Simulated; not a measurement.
## HfPd: do energies and stresses tell the same story?

These are results of DFT PBE, scalar-relativistic, plane waves, PAW, not measurements.

Cutoff 420 eV; k points 12×12×12 on the computed 2-atom cell (Γ-centred); Gaussian smearing, width 0.10 eV; no spin polarisation.

Relaxed cell: Pm-3m, a = 3.331 Å, b = 3.331 Å, c = 3.331 Å, α = 90.00°, β = 90.00°, γ = 90.00°, 2 atoms in the primitive cell. Whether it is the stable form of this composition wasn't checked.

Energies at zero smearing and pressures from the stress tensor, at volumes with shape and atoms relaxed:
```json
{"V (Å³/atom)": "16.262", "E − E(first) (meV/atom)": "0.00", "P (GPa)": "24.95"}
{"V (Å³/atom)": "16.817", "E − E(first) (meV/atom)": "-72.20", "P (GPa)": "17.10"}
{"V (Å³/atom)": "17.371", "E − E(first) (meV/atom)": "-119.40", "P (GPa)": "10.46"}
{"V (Å³/atom)": "17.926", "E − E(first) (meV/atom)": "-145.46", "P (GPa)": "4.81"}
{"V (Å³/atom)": "18.480", "E − E(first) (meV/atom)": "-153.55", "P (GPa)": "-0.02"}
{"V (Å³/atom)": "19.034", "E − E(first) (meV/atom)": "-146.26", "P (GPa)": "-4.14"}
{"V (Å³/atom)": "19.589", "E − E(first) (meV/atom)": "-125.79", "P (GPa)": "-7.66"}
{"V (Å³/atom)": "20.328", "E − E(first) (meV/atom)": "-81.27", "P (GPa)": "-11.56"}
```

Q: Check P = −dE/dV between neighbouring volumes, and get the bulk modulus from the pressures alone.

A: With 1 eV/Å³ = 160.2 GPa:
```csv
middle V (Å³/atom),−ΔE/ΔV (GPa),mean P (GPa)
16.540,20.867,21.028
17.094,13.639,13.780
17.648,7.532,7.631
18.203,2.338,2.394
18.757,-2.108,-2.078
19.312,-5.915,-5.898
19.958,-9.649,-9.606
```

The two differ by 0.16 GPa at most. The mean of two end pressures misses the average over a step by about ΔV² P″/12, up to 0.11 GPa here; with that taken off 0.05 GPa remains. The stress is the derivative of the free energy, not of the energy at zero smearing, and with free energies 0.00 GPa remains. Around V = 18.480 Å³/atom, the two neighbours give B = −V ΔP/ΔV = 18.480 × 8.94 / 1.109 = 149.1 GPa, against B0 = 148.0 GPa from the Birch–Murnaghan fit of the energies.

Spin–orbit coupling is left out, which can shift energies with elements as heavy as these.

Cost: 9 runs of about 1.1 core-minutes in all, on Intel Xeon Platinum 8375C (Ice Lake) (shared hosts).